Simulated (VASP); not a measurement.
**TiO in VASP: convergence with empty bands**

The system is TiO.

```
CELL_PARAMETERS angstrom
3.03100 0.00000 0.00000
-1.51550 2.62492 0.00000
0.00000 0.00000 3.23770
ATOMIC_POSITIONS crystal
Ti 0.66752 0.33003 0.00160
O 0.00136 0.00247 0.50112
```

The cell isn't the ideal one: atoms moved at random, drawn with an rms of 0.02 Å.

```yaml
Program: VASP 6.6.1
Task: single point
Functional: PBEsol
Potentials_or_basis: VASP PAW PBE potentials, release 64 (Ti_sv, O_s)
Cutoff: 400 eV
k_mesh: 7 × 7 × 6
Occupations: gaussian, width 0.02 eV
Spin: no spin polarisation
```

These are the settings of the first run; the series varies empty bands, with any setting tied to it.

Hardware: 1 thread of Intel(R) Xeon(R) 6975P-C (Granite Rapids) (shared host).

```
empty bands  energy less the tightest run, at zero smearing (meV/atom)  pressure (GPa)  SCF cycles  CPU time (s)  peak memory (GiB)
          1                                                       0.00          -40.48          43            26               0.15
          2                                                       0.00          -40.48          14            24               0.15
          3                                                       0.00          -40.49          15            14               0.15
          4                                                       0.00          -40.52          14            16               0.15
          6                                                       0.00          -40.49          16            19               0.15
         10                                                       0.00          -40.49          14            24               0.16
         16                                                       0.00          -40.50          14            24               0.16
```

Against the tightest run, the energy stays within 1 meV/atom from 1 on; the pressure stays within 0.1 GPa from 1 on. The tightest run that finished is the yardstick and may itself not be fully converged.

Caveat, for the tightest run too: the cell as given lies far from equilibrium; the potentials were made for another functional, which shifts forces and pressure.
